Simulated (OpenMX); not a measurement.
The system is SiO2.

```
Si O
1.0
     4.91497    0.00000    0.00000
    -2.45748    4.25649    0.00000
     0.00000    0.00000    5.43130
Si O
3 6
Cartesian
  2.3047 0.0000 1.8104
  -1.1523 1.9959 3.6209
  1.3051 2.2606 0.0000
  2.7648 2.4969 4.7892
  3.2374 0.6137 2.9788
  1.3702 1.1459 1.1683
  -1.0873 3.1105 2.4525
  0.7800 3.6428 0.6421
  0.3073 1.7596 4.2630
```

The cell comes from a database or a generator and needn't be the stable form of this composition.

| Property | Result |
| --- | --- |
| Program | OpenMX 3.8.5 |
| Task | single point |
| Functional | PBE |
| Potentials or basis | OpenMX 2013 PBE set, Si7.0-s2p2d1, O6.0-s2p2d1, grid cutoff 400 Ry |
| k mesh | 7 × 7 × 5 |
| Occupations | fermi-dirac, width 0.05 eV |
| Spin | no spin polarisation |

On this cell: pressure 9.7 GPa; largest force 0.802 eV/Å; band gap on the k mesh 6.33 eV, indirect (least direct gap 6.65 eV).

The same run follows on a disturbed copy (atoms moved at random, drawn with an rms of 0.05 Å):

```
Si O
1.0
     4.91497    0.00000    0.00000
    -2.45748    4.25649    0.00000
     0.00000    0.00000    5.43130
Si O
3 6
Direct
  0.47258 0.00540 0.33255
  0.99837 0.47103 0.66430
  0.52779 0.53689 0.00276
  0.85753 0.60656 0.88538
  0.73066 0.14649 0.54703
  0.40259 0.26428 0.21508
  0.14973 0.72301 0.44494
  0.58375 0.85276 0.12073
  0.26534 0.40471 0.78643
```

Question: What does the disturbed cell give?

Answer: The energy moves by +11.5 meV/atom; pressure 9.1 GPa; largest force 2.026 eV/Å; band gap on the k mesh 6.19 eV, indirect (least direct gap 6.51 eV).

Forces in eV/Å, atoms in the order of the input:
```
Si  -0.551 -0.352 -0.171
Si  -0.011  0.664  1.716
Si   0.513 -1.717 -0.478
O    1.677 -0.212 -1.116
O    0.414 -0.468  0.687
O   -0.519  0.371  0.104
O   -0.794  0.128 -0.245
O   -0.040  1.822  0.039
O   -0.706 -0.268 -0.530
```

Caveats: an odd mesh through Γ misses points on the zone boundary, where band edges often lie; the basis of atomic orbitals isn't converged, which shifts pressures, moduli and gaps.

Time and hardware: of two timed runs behind this (PBE single point; inputs of 9 atoms), the shorter took 4.1 min of wall time and the longer 4.2 min, on one thread of Intel Xeon 6975P-C (Granite Rapids). Launch command: `openmx SiO2.dat -nt 1 > SiO2.std`. The hosts were shared, so the times are rough.
